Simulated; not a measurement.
**CoPd: the effect of functional**

The system is CoPd.

```
Pd Co
1.0
     1.34593    0.77707    4.29392
    -1.34593    0.77707    4.29392
     0.00000   -1.55415    4.29392
Pd Co
1 1
Direct
  0.50000 0.50000 0.50000
  0.00000 0.00000 0.00000
```

The cell comes from a database or a generator and needn't be the stable form of this composition.

Alike in all runs:

```yaml
Program: an electronic-structure code
Task: projected density of states
Potentials_or_basis: built-in PAW
k_mesh: 7 × 7 × 7
Occupations: fermi-dirac, width 0.05 eV
Spin: collinear spin, ferromagnetic start
Starting_moments: "[0.0, 2.0] μB"
```

**Question.** One run gave: pressure -10.5 GPa; moment 2.03 μB. Which functional did it use?
A. PBEsol
B. PBE0
C. r2SCAN0
D. HSE06
E. LDA

**Answer.** A.

```tsv
functional	cutoff	pressure (GPa)	moment (μB)
LDA	420 eV (not typed: the program's choice for these potentials)	-16.8	1.99
PBEsol	420 eV (not typed: the program's choice for these potentials)	-10.5	2.03
r2SCAN	500 eV (not typed: the program's choice for these potentials)	-1.7	2.19
HSE06	420 eV (not typed: the program's choice for these potentials)	6.0	2.11
PBE0	420 eV (not typed: the program's choice for these potentials)	5.8	2.09
r2SCAN0	500 eV (not typed: the program's choice for these potentials)	4.3	2.09
```

Caveats: all runs use coarse meshes; the PAW data sets come from PBE, with cores solved anew for the run's functional, which leaves a small shift of forces and pressure; the density of states is complete only up to the lowest level of the last band computed; the magnetic or orbital state may not be the lowest (some runs); the thresholds are loose for stress (some runs).

Timing: 6 timed runs behind this (inputs of 2 atoms) needed 7.2 s to 11 min of wall time each (median 3.3 min), on 2 threads of Arm Neoverse V1. Launch command: `dft run input.yaml --threads 2 --pin off --max-ram 5632MiB --backend cpu --events-out ev --progress --plain --runs-dir out`. The hosts were shared, and the program was a development build.
